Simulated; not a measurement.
Runs of the program on Sn2Ir. It takes space group Fm-3m (No. 225, cubic). Conventional cell: a = 6.338 Å, b = 6.338 Å, c = 6.338 Å, α = 90.00°, β = 90.00°, γ = 90.00°. Ir (site symmetry m-3m) is surrounded by 8 Sn at 2.74 Å. Around Sn (site symmetry -43m) lie 4 Ir at 2.74 Å.

| task | level | k mesh | cutoff (eV) | smearing | points for each segment of the path | mesh quality | gap on the mesh (eV) | pressure (GPa) |
| --- | --- | --- | --- | --- | --- | --- | --- | --- |
| density of states | BLYP | 7 × 7 × 7 | 420 | methfessel-paxton 0.2 eV | - | not flagged | none | 12.7 |
| band structure | PBEsol | 4 × 4 × 4 | 420 | fermi-dirac 0.05 eV | 14 | coarse | none | -0.7 |
| single point | LDA | 7 × 7 × 7 | 420 | gaussian 0.02 eV | - | not flagged | none | (b) |
| band structure | LDA | 4 × 4 × 4 | 420 | fermi-dirac 0.05 eV | 14 | coarse | none | (a) |
| band structure | r2SCAN | 4 × 4 × 4 | 500 | fermi-dirac 0.05 eV | 14 | coarse | none | 0.5 |

Alike in all rows: potentials or basis built-in PAW; no spin polarisation; cell as given.

Problem. Estimate the missing entries.

Solution. (a) -3.0; (b) -2.8.

Caveats: some runs use coarse meshes; the PAW data sets come from PBE, with cores solved anew for the run's functional, which leaves a small shift of forces and pressure; spin-orbit coupling is left out, which moves the levels of the heavy elements (some runs).

A k mesh can miss the band edges, and the runs leave out spin-orbit coupling on Ir, Sn.

A gap of «none» marks a metal or a gap under the smearing width.

Time and hardware: 5 timed runs behind this (inputs of 3 atoms) needed 1 to 8.5 s of wall time each (median 4.2 s), on 2 threads of Arm Neoverse V1 or Arm Neoverse V2. For example: LDA single point, 1 s; PBEsol band structure, 4.2 s; LDA band structure, 5.9 s; r2SCAN band structure, 8.5 s. Each time covers all that its run computed. The hosts were shared, so the times are rough. The program was a development build.
